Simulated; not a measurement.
Crystal: InSe.

```
In Se
1.0
     2.00000    1.15470    8.44000
    -2.00000    1.15470    8.44000
     0.00000   -2.30940    8.44000
In Se
2 2
Direct
  0.88860 0.88860 0.88860
  0.00000 0.00000 0.00000
  0.17190 0.17190 0.17190
  0.38350 0.38350 0.38350
```

Program: an electronic-structure code. Alike in all runs: task band structure; cell as given.

Q: Order these runs on this cell by their band gap on the k mesh, lowest first.
A. level r2SCAN; potentials or basis all-electron LAPW, scalar-relativistic; spin off; k mesh 8 × 8 × 8; cutoff (eV) 251; smearing fermi-dirac 0.05 eV; basis error allowed 0.002 eV/atom
B. level PBEsol; potentials or basis all-electron LAPW, relativistic spinors; spin SOC, no magnetisation; k mesh 6 × 6 × 6; cutoff (eV) 251; smearing fermi-dirac 0.05 eV; basis error allowed 0.002 eV/atom
C. level revPBE-LDA; potentials or basis all-electron LAPW, scalar-relativistic; spin off; k mesh 8 × 8 × 8; cutoff (eV) 273; smearing fixed; basis error allowed 0.001 eV/atom

A: B (0.32 eV), C (0.59 eV), A (0.88 eV).

Caveats: spin-orbit coupling is left out, which moves the levels of the heavy elements (some runs).

A k mesh can miss the band edges.

Not every run made on this cell is shown here.

Timing: 3 timed runs behind this (inputs of 4 atoms) took 87 s to 1.8 min of wall time each, on 2 threads of Arm Neoverse V2 or Intel Xeon 6975P-C (Granite Rapids). The hosts were shared, and the program was a development build.
